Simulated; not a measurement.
Take a crystal in which Ag has been replaced by Cu on all its sites, with the cell rescaled by a rough guess (in some cases also distorted within its space group) and nothing relaxed:

```
CELL_PARAMETERS angstrom
4.24737 0.00000 0.00000
0.00000 4.24737 0.00000
0.00000 0.00000 4.24737
ATOMIC_POSITIONS crystal
Cu 0.50000 0.50000 0.50000
Au 0.50000 0.00000 0.00000
Au 0.00000 0.50000 0.00000
Au 0.00000 0.00000 0.50000
```

Theory: DFT PBE, scalar-relativistic, plane waves, PAW.

Plane waves to 420 eV, a k mesh through Γ of 10×10×10 on the computed 4-atom cell and Gaussian smearing (0.10 eV); no spin polarisation.

Q: Will this cell want to expand or contract, and how hard?

A: The pressure is -13.3 GPa (positive in compression), so the cell would contract.

Q: Is it a metal on this mesh?

A: Yes, a band crosses the Fermi level.

Q: What is its energy against the elements in their standard states?

A: +0.104 eV/atom at this unrelaxed geometry, with the elements in the same functional.

Spin-orbit coupling is left out, which matters for the bands of heavy elements.

Run times: 3 timed runs behind this took 5.2 to 5.9 s of wall time each, on one thread (processor not recorded). For example: PBE single point, 5.9 s. Launch command of the longest: `dft run input.yaml --threads 1 --pin off --max-ram 1331MiB --backend cpu --events-out ev --progress --plain --runs-dir out`. The program was a development build.
